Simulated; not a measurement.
Cs3Sb (Fm-3m) from a database structure, relaxed with r2SCAN, was run in a PAW code under altered settings. All numbers are computed, without spin polarisation but where a row says otherwise.

```xyz
4
Lattice="0.0000 4.6073 4.6073 4.6073 0.0000 4.6073 4.6073 4.6073 0.0000" Properties=species:S:1:pos:R:3 pbc="T T T"
Cs    6.9109    6.9109    6.9109
Cs    2.3036    2.3036    2.3036
Cs    4.6073    4.6073    4.6073
Sb    0.0000    0.0000    0.0000
```

The base run's other keys:
```yaml
kpoints:
  mp_grid: { grid: [2, 2, 2] }
hamiltonian:
  xc: hse06
scf:
  occupations: { method: fixed }
  n_extra_bands: 5
```

It takes 12 iterations with 3839 plane waves at 420 eV and 3 k points, and leaves a mean stress of +0.26 GPa. The gap over this mesh is 1.305 eV. It ran on 4 threads of Arm Neoverse N1 (shared host).

Outcomes, with energy and stress as changes against the base:

| setting | outcome | ΔF (meV/atom) | Δ mean stress (GPa) | gap on the mesh (eV) | iterations | wall time |
| --- | --- | --- | --- | --- | --- | --- |
| PBE hybrid, exx coeff 0.05, omega 0.5 1/Å | converged | – | +0.2 | 0.735 | 10 | 19 s |
| PBE hybrid, exx coeff 0.1, unscreened | converged | – | +0.1 | 1.183 | 11 | 19 s |
| PBE hybrid, exx coeff 0.3, unscreened | converged | – | -0.1 | 2.226 | 15 | 19 s |
| PBE hybrid, exx coeff -0.2, unscreened | refused | – | – | – | – | 0.05 s |
| basis.ecutrho_ratio: 8 | converged | 0.0 | 0.0 | 1.305 | 12 | 23 s |

A dash marks a value that wasn't obtained or can't be compared. Stress is positive in compression. The base took 19 s. The base's mesh is coarse for a hybrid, so its own values aren't converged.

- PBE hybrid, exx coeff 0.05, omega 0.5 1/Å. That is 5 % exact exchange, screened with ω = 0.5 1/Å, against HSE06's 25 % screened at 0.208 1/Å. The mean stress moves by +0.2 GPa and the gap on the mesh by -0.570 eV (to 0.735). Totals of different functionals aren't comparable.
- PBE hybrid, exx coeff 0.1, unscreened. That is 10 % exact exchange, at all ranges, against HSE06's 25 % screened at 0.208 1/Å. The mean stress moves by +0.1 GPa and the gap on the mesh by -0.122 eV (to 1.183). Totals of different functionals aren't comparable.
- PBE hybrid, exx coeff 0.3, unscreened. That is 30 % exact exchange, at all ranges, against HSE06's 25 % screened at 0.208 1/Å. The mean stress moves by -0.1 GPa and the gap on the mesh by +0.921 eV (to 2.226). Totals of different functionals aren't comparable.
- PBE hybrid, exx coeff -0.2, unscreened. The input is refused before any iteration. Error: invalid value for `hamiltonian.xc.exx.coeff`: must be finite and in (0, 1]; got -0.2

Within 1 meV an atom, 0.1 GPa and 0.005 eV of the base stay: basis.ecutrho_ratio: 8.

Spin-orbit coupling is left out, which matters wherever the heavy atoms make up the band edges.

The stress of a hybrid is loosely converged in these runs.

The meshes of the hybrids are coarse, so their gaps aren't converged to the digits shown.
